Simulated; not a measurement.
SrGaGeH, one cell by several methods

```
CELL_PARAMETERS angstrom
4.16504 0.00000 0.00000
-2.08252 3.60703 0.00000
0.00000 0.00000 4.90194
ATOMIC_POSITIONS crystal
Sr 0.00000 0.00000 0.00000
Ga 0.66667 0.33333 0.55850
Ge 0.33333 0.66667 0.44020
H 0.66667 0.33333 0.90560
```

Atom numbers follow the list: Sr1, Ga2, Ge3, H4.

The cell is COD entry 4124013, as deposited and not checked against the literature; nothing was relaxed. The listed cell was then made from it by scaling, straining or moving an atom.

All numbers are computed: DFT, PBEsol, PAW with the program's default frozen-core files, scalar-relativistic; DFT, PBEsol, all-electron PAW with datasets made for the crystal, scalar-relativistic; DFT, PBEsol, all-electron LAPW, scalar-relativistic.

For PAW: a Γ-centred 8×8×6 k mesh, Fermi–Dirac smearing of 0.03 eV, cutoff 420 eV, no spin polarisation; the PAW files were made with PBE, and the program remakes their frozen cores for this functional. The crystal-made all-electron datasets (AE datasets) take a cutoff of 380 eV at this cell. LAPW targets a basis error of 1 meV/atom. The runs share mesh, smearing and spin set-up. Plane-wave (PAW) pressures include the program's estimate of the Pulay term.

Stress and pressure are positive in compression.

The change that made this cell: volume scaled by 0.96.

```csv
quantity,PAW,AE datasets,LAPW
pressure (GPa),1.01,1.01,1.01
stress xx (GPa),1.24,1.24,1.24
stress zz (GPa),0.56,0.55,0.55
"force on Sr1, z (eV/Å)",0.029,0.030,0.030
"force on Ga2, z (eV/Å)",-0.200,-0.198,-0.198
"force on Ge3, z (eV/Å)",-0.083,-0.084,-0.084
"force on H4, z (eV/Å)",0.254,0.252,0.252
band gap (eV),0.466,0.467,0.467
```

PAW's pressure differs from the LAPW value by about 0.01 GPa or less.

Time and hardware: 3 timed runs behind this (inputs of 4 atoms) took 15 s to 2.3 min of wall time each, on one thread of Arm Neoverse V1. Launch command: `dft run input.yaml --threads 1 --pin off --max-ram 4096MiB --backend cpu --events-out ev --progress --plain --runs-dir out`. The hosts were shared, so the times are rough. The program was a development build.
